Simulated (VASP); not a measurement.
**InTe: single point with PBE**

Crystal: InTe.

```
Te In
1.0
     0.00000    3.08000    3.08000
     3.08000    0.00000    3.08000
     3.08000    3.08000    0.00000
Te In
1 1
Direct
  0.50000 0.50000 0.50000
  0.00000 0.00000 0.00000
```

```
Program                : VASP 6.6.1
Task                   : single point
Functional             : PBE
Potentials or basis    : VASP PAW PBE potentials, release 64 (Te, In_d)
Cutoff                 : 520 eV
k mesh                 : 8 × 8 × 8
Occupations            : gaussian, width 0.03 eV
Spin                   : no spin polarisation
Further INCAR settings : ALGO = Fast; EDIFF = 1e-06
```

The pressure is 3.0 GPa and the band gap on the k mesh is none (metal or under the smearing width).

Levels at points of the mesh, in eV from the Fermi level:
| k point | band 7 | band 8 | band 9 | band 10 | band 11 | band 12 |
| --- | --- | --- | --- | --- | --- | --- |
| (0.00, 0.00, 0.00) | -2.34 | -1.76 | -1.76 | -1.76 | 5.20 | 5.23 |
| (0.50, 0.00, 0.00) | -7.12 | -1.51 | -1.51 | 1.01 | 1.83 | 1.83 |
| (0.50, 0.50, 0.00) | -5.39 | -4.14 | -3.41 | -3.41 | 2.63 | 6.79 |

Run time: 20 s on 1 thread of Intel(R) Xeon(R) Platinum 8259CL CPU @ 2.50GHz (Skylake/Cascade Lake), on a shared host, peak memory 0.19 GiB.

The run has no spin-orbit coupling, so splittings on Te are missing.
